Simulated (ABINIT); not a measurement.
A run of ABINIT 10.8.3 (patched build):

Contents of run.abi:

```
# Pseudopotentials
pp_dirpath "./"
pseudos "Se.GGA_PBE-JTH.xml, Ti.GGA_PBE-JTH.xml"

# Structure
structure "poscar:POSCAR"
natom 4

# Plane-wave basis
ecut 408.170794 eV
pawecutdg 30.0

# k points
kptopt 1
ngkpt 9 9 5
nshiftk 1
shiftk 0.0 0.0 0.0

# Exchange and correlation
ixc 11

# Bands and occupations
nband 22
occopt 3
tsmear 0.05 eV

# SCF cycle
nstep 100
tolvrs 1.0e-9

# Output
iomode 3
prtwf 0
prtden 0
prteig 0
prtebands 0
enunit 1
```

POSCAR

```
TiSe
1.0
    3.5590000000      0.0000000000      0.0000000000
   -1.7795000000      3.0821844121      0.0000000000
    0.0000000000      0.0000000000      6.2200000000
Se Ti
2 2
Direct
    0.6666666667      0.3333333333      0.7500000000  Se
    0.3333333333      0.6666666667      0.2500000000  Se
    0.0000000000      0.0000000000      0.5000000000  Ti
    0.0000000000      0.0000000000      0.0000000000  Ti
```

Potentials or basis: JTH PAW PBE v2.0.

The run is started by

```sh
$ abinit run.abi > log 2>&1
```

Hardware: 1 thread of Arm Neoverse V2, on a shared host.

Problem. How long does it take, and how much memory?

Solution. Run time: 38 s on 1 thread of Arm Neoverse V2, on a shared host, peak memory 0.13 GiB. Counts: scf iterations 14, mpi ranks 1, k points 36, bands 22, plane waves 1290.
